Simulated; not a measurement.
TiPd:

```xyz
2
Lattice="3.1800 0.0000 0.0000 0.0000 3.1800 0.0000 0.0000 0.0000 3.1800" Properties=species:S:1:pos:R:3 pbc="T T T"
Pd    0.0000    0.0000    0.0000
Ti    1.5900    1.5900    1.5900
```

Program: an electronic-structure code. Alike in all runs: cell as given; basis error allowed 0.001 eV/atom.

Question: Order these runs on this cell by their pressure, lowest first.
A. level r2SCAN; potentials or basis all-electron LAPW, scalar-relativistic; spin off; k mesh 8 × 8 × 8; cutoff (eV) 253; smearing fermi-dirac 0.05 eV
B. level PBE; potentials or basis all-electron LAPW, scalar-relativistic; spin off; k mesh 8 × 8 × 8; cutoff (eV) 253; smearing gaussian 0.02 eV
C. level PBEsol; potentials or basis all-electron LAPW, relativistic spinors; spin SOC, no magnetisation; k mesh 6 × 6 × 6; cutoff (eV) 255; smearing fermi-dirac 0.05 eV
D. level RPBE+U; potentials or basis all-electron LAPW, scalar-relativistic; spin off; U Pd d U = 5 eV, Ti d U = 6 eV; k mesh 8 × 8 × 8; cutoff (eV) 254; smearing gaussian 0.01 eV
E. level revPBE; potentials or basis all-electron LAPW, scalar-relativistic; spin off; k mesh 8 × 8 × 8; cutoff (eV) 254; smearing fermi-dirac 0.05 eV

Answer: C (-7.3 GPa), A (-3.5 GPa), B (-0.4 GPa), E (2.2 GPa), D (14.8 GPa).

Caveats: U is the effective U less J, on atomic orbitals that reach past the spheres (some runs); U without spin polarisation on a metal has little footing (some runs); the U is typed as a test and isn't derived for this compound (some runs); the k mesh is thin for a metal, which can move the energy by tens of meV per atom (some runs).

Cost: 5 timed runs behind this (inputs of 2 atoms) needed 8 s to 1.7 min of wall time each (median 11 s), on one thread of various Arm Neoverse and Intel Xeon processors. Of these: revPBE band structure, 8.2 s; r2SCAN band structure, 11 s; PBE single point, 12 s; PBEsol band structure with spin-orbit coupling, 1.7 min. This isn't a like-for-like benchmark. The hosts were shared with other jobs. The program was a development build.
